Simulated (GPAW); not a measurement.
Input of a GPAW 26.7.0 run:

The input run.py:

```python
from ase.eos import EquationOfState
from ase.io import Trajectory
from ase.spacegroup import crystal
from ase.units import GPa
from gpaw import GPAW, PW

# Nd 4b
# N 4a
atoms = crystal(['Nd', 'N'],
                basis=[[0.5, 0.0, 0.0],
                       [0.0, 0.0, 0.0]],
                spacegroup=225, setting=1,  # Fm-3m
                cellpar=[5.132, 5.132, 5.132, 90.0, 90.0, 90.0],
                primitive_cell=True)
atoms.set_initial_magnetic_moments([3.0, 0.0])

traj = Trajectory('eos.traj', 'w')
volumes, energies = [], []
for x in [0.94, 0.96, 0.98, 1.0, 1.02, 1.04, 1.06]:
    a = atoms.copy()
    a.set_cell(atoms.cell * x**(1 / 3), scale_atoms=True)
    calc = GPAW(mode=PW(800),
                xc='MGGA_X_R2SCAN+MGGA_C_R2SCAN',
                kpts={'size': (6, 6, 6), 'gamma': True},
                occupations={'name': 'fermi-dirac', 'width': 0.05},
                nbands=22,
                convergence={'density': 1e-05, 'energy': 1e-05},
                maxiter=150,
                txt=f'eos-{x:.2f}.txt')
    a.calc = calc
    energies.append(a.get_potential_energy(force_consistent=True))
    volumes.append(a.get_volume())
    p = -a.get_stress()[:3].mean() / GPa
    calc.write(f'eos-{x:.2f}.gpw')
    traj.write(a)
    print(f'{x:.2f} {volumes[-1]:10.4f} A^3 {energies[-1]:14.6f} eV {p:9.3f} GPa', flush=True)

v0, e0, B = EquationOfState(volumes, energies, eos='birchmurnaghan').fit()
print(f'V0 = {v0:.4f} A^3, E0 = {e0:.6f} eV, B0 = {B / GPa:.2f} GPa')
```

Potentials or basis: GPAW PAW data sets (gpaw-data 1.2.1), pw.

The run is started by

```console
$ OMP_NUM_THREADS=1 python run.py
```

Problem. Estimate the bulk modulus.

Solution. 133 GPa (rough).

Problem. Predict the equilibrium volume.

Solution. 16.16 Å³/atom (rough: see the caveat).

Energy against volume, from the lowest point:
| volume (Å³/atom) | energy (meV/atom) |
| --- | --- |
| 15.882 | 2.04 |
| 16.220 | 0.00 |
| 16.558 | 3.83 |
| 16.895 | 12.75 |
| 17.233 | 26.27 |
| 17.571 | 44.04 |
| 17.909 | 65.53 |

Caveat: one-centre terms of the f shell are cut off; the magnetic or orbital state may not be the lowest; the PAW data sets were made with another functional, which shifts forces and pressure a little; without U or exact exchange the f levels are misplaced, which can shift volumes. The state reached can hang on the start; a lower one may exist.

Run time: the r2SCAN equation of state behind this (2 atoms in its input) needed 11 min of wall time on one thread of Arm Neoverse V2. The host was shared, so the time is rough.
